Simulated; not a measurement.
Input, command and steps of a relaxation.

```yaml
crystal:
  lattice:
    - [3.1766233955, 0.0, 0.0]
    - [0.0, 3.8645094762, 0.0]
    - [0.0, 0.0, 7.1143189002]
  atoms:
    - { symbol: Ti, position: [0.0, 0.5, 0.1056091575] }
    - { symbol: Ti, position: [0.5, 0.0, 0.8943908425] }
    - { symbol: "N", position: [0.5, 0.5, 0.9429590513] }
    - { symbol: "N", position: [0.0, 0.0, 0.0570409487] }
    - { symbol: Cl, position: [0.5, 0.5, 0.3564003654] }
    - { symbol: Cl, position: [0.0, 0.0, 0.6435996346] }
basis:
  ecutwfc: 420
kpoints:
  mp_grid: { grid: [8, 8, 4] }
hamiltonian:
  xc: pbe
  dispersion: d3bj
scf:
  occupations: { method: gaussian, width: 0.02 }
output:
  forces: true
  stress: true
  eigenvalues: true
relax:
  adjacent_minimum: "off"
  f_tol: 0.01
  max_steps: 30
  cell: { stress_tol: 0.1, fix: [volume] }
```

```bash
dft run input.yaml --threads 1 --pin off --max-ram 2560MiB --backend cpu --events-out ev --progress --plain --runs-dir out
```

All numbers below come from DFT PBE+D3(BJ), scalar-relativistic, plane waves, PAW.

The volume is held at 0.88 times that of the relaxed cell.

Of 6 frames 5 are shown, positions in Å and forces in eV/Å; the SCF threshold varies from step to step. Steps run on the plane waves of an earlier cell, with a Pulay correction in the pressure. The basis is chosen afresh for the last frame, the zero of the energies, and at times for earlier ones too; energy and pressure step there, also at an unchanged geometry.

```xyz
6
Lattice="3.1766 0.0000 0.0000 0.0000 3.8645 0.0000 0.0000 0.0000 7.1143" Properties=species:S:1:pos:R:3:forces:R:3 pbc="T T T" step=1 free_energy_over_end_meV_per_atom=4.67 pressure_GPa=9.98
Ti    0.0000    1.9323    0.7513    0.0000    0.0000    0.2705
Ti    1.5883    0.0000    6.3630    0.0000    0.0000   -0.2705
N     1.5883    1.9323    6.7085    0.0000    0.0000   -0.2501
N     0.0000    0.0000    0.4058    0.0000    0.0000    0.2501
Cl    1.5883    1.9323    2.5355    0.0000    0.0000    0.3043
Cl    0.0000    0.0000    4.5788    0.0000    0.0000   -0.3043
6
Lattice="3.1927 0.0000 0.0000 0.0000 3.8861 0.0000 0.0000 0.0000 7.0391" Properties=species:S:1:pos:R:3:forces:R:3 pbc="T T T" step=2 free_energy_over_end_meV_per_atom=0.65 pressure_GPa=7.20
Ti    0.0000    1.9431    0.7610    0.0000    0.0000    0.1028
Ti    1.5964    0.0000    6.2781    0.0000    0.0000   -0.1028
N     1.5964    1.9431    6.6321    0.0000    0.0000   -0.1016
N     0.0000    0.0000    0.4070    0.0000    0.0000    0.1016
Cl    1.5964    1.9431    2.5630    0.0000    0.0000   -0.1347
Cl    0.0000    0.0000    4.4760    0.0000    0.0000    0.1347
6
Lattice="3.1995 0.0000 0.0000 0.0000 3.8919 0.0000 0.0000 0.0000 7.0138" Properties=species:S:1:pos:R:3:forces:R:3 pbc="T T T" step=3 free_energy_over_end_meV_per_atom=0.21 pressure_GPa=7.14
Ti    0.0000    1.9459    0.7562    0.0000    0.0000    0.0458
Ti    1.5997    0.0000    6.2576    0.0000    0.0000   -0.0458
N     1.5997    1.9459    6.6024    0.0000    0.0000   -0.0722
N     0.0000    0.0000    0.4114    0.0000    0.0000    0.0722
Cl    1.5997    1.9459    2.5490    0.0000    0.0000   -0.0299
Cl    0.0000    0.0000    4.4648    0.0000    0.0000    0.0299
6
Lattice="3.1967 0.0000 0.0000 0.0000 3.8981 0.0000 0.0000 0.0000 7.0088" Properties=species:S:1:pos:R:3:forces:R:3 pbc="T T T" step=4 free_energy_over_end_meV_per_atom=0.05 pressure_GPa=7.03
Ti    0.0000    1.9491    0.7544    0.0000    0.0000   -0.0005
Ti    1.5983    0.0000    6.2543    0.0000    0.0000    0.0005
N     1.5983    1.9491    6.5900    0.0000    0.0000   -0.0230
N     0.0000    0.0000    0.4187    0.0000    0.0000    0.0230
Cl    1.5983    1.9491    2.5446    0.0000    0.0000    0.0095
Cl    0.0000    0.0000    4.4641    0.0000    0.0000   -0.0095
6
Lattice="3.1947 0.0000 0.0000 0.0000 3.9006 0.0000 0.0000 0.0000 7.0087" Properties=species:S:1:pos:R:3:forces:R:3 pbc="T T T" step=6 free_energy_over_end_meV_per_atom=0.00 pressure_GPa=6.96
Ti    0.0000    1.9503    0.7535    0.0000    0.0000    0.0072
Ti    1.5973    0.0000    6.2552    0.0000    0.0000   -0.0072
N     1.5973    1.9503    6.5866    0.0000    0.0000    0.0009
N     0.0000    0.0000    0.4221    0.0000    0.0000   -0.0009
Cl    1.5973    1.9503    2.5449    0.0000    0.0000   -0.0029
Cl    0.0000    0.0000    4.4638    0.0000    0.0000    0.0029
```

It took 2.5 min on 1 thread of Intel(R) Xeon(R) Processor @ 2.50GHz (Skylake/Cascade Lake), on a shared host, peak memory 0.49 GiB.